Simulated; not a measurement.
**Ge2Pt, one structure, two calculations**

Cell: an entry of the Crystallography Open Database (COD) whose atoms were relaxed with PBE, the cell held.

Space group Pnnm (No. 58); a = 5.7790, b = 6.1970, c = 2.9140 Å.

```csv
site,Wyckoff,site symmetry,x,y,z
Ge,4g,..m,0.1657,0.6281,0.0000
Pt,2a,..2/m,0.0000,0.0000,0.0000
```

One atom of each set is listed.

First run. The numbers come from a DFT calculation (PBE, plane waves and PAW, scalar-relativistic, 420 eV cutoff, Γ-centred 8×8×16 k-points, Fermi–Dirac smearing 0.05 eV).

```json
{"site": "Ge", "V_zz (10²¹ V/m²)": "9.64", "η": "0.61"}
{"site": "Pt", "V_zz (10²¹ V/m²)": "15.15", "η": "0.42"}
```

Second run. The same atoms and settings, except that spin–orbit coupling is included (fully relativistic PAW files).

Q: Given the first result, estimate the second.

A: 

```tsv
site	V_zz	η	change of V_zz
Ge	9.58	0.60	-0.06
Pt	16.49	0.38	+1.34
```

The largest change of V_zz is on Pt, from 15.15 to 16.49. In per cent, |V_zz| changes by -1 on Ge, +9 on Pt (all sites that start above 2).

At this cell the PBE pressure is 6 GPa, so with PBE the cell would grow if it were relaxed. The run finds no gap above 0.1 eV (a metal, or nearly one), so the gradients can move by 10 % or more with the k-mesh.

Timing: of two timed runs behind this (inputs of 6 atoms), the shorter took 58 s of wall time and the longer 3.5 min, on one thread of AMD EPYC 9R45 (Zen 5). Launch command: `dft run input.yaml --threads 1 --pin off --max-ram 3072MiB --backend cpu --events-out ev --progress --plain --runs-dir out`. The hosts were shared with other jobs. The program was a development build.
